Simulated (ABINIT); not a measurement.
ZrO2:

```
Zr O
1.0
     0.00000    2.54507    2.54507
     2.54507    0.00000    2.54507
     2.54507    2.54507    0.00000
Zr O
1 2
Cartesian
  0.0000 0.0000 0.0000
  3.8176 3.8176 3.8176
  1.2725 1.2725 1.2725
```

Measurements of this composition are mostly on another form, of space group No. 14.

Base run:

* Program: ABINIT 10.8.3 (patched build)
* Functional: PBE
* Potentials or basis: JTH PAW PBE v2.0
* Cutoff: 626 eV
* k mesh: 9 × 9 × 9
* Occupations: fermi-dirac, width 0.05 eV
* Spin: no spin polarisation
* Hubbard terms: Zr d U = 6 eV

Its results: band gap on the k mesh 4.48 eV, indirect (least direct gap 4.58 eV); pressure 10.6 GPa.

Q: The run is repeated on the same cell with these changes: hubbard terms from Zr d U = 6 eV to Zr d U = 2 eV. What comes out?

A: Band gap on the k mesh 3.76 eV, indirect (least direct gap 4.17 eV); pressure 5.5 GPa.

Caveats: an odd mesh through Γ misses points on the zone boundary, where band edges often lie.

Two timed runs behind this (PBE+U single point; inputs of 3 atoms) took 25 s of wall time each, on one thread of AMD EPYC 7R43 (Zen 3). Launch command: `abinit run.abi > log 2>&1`. The hosts were shared with other jobs, which can slow a run.
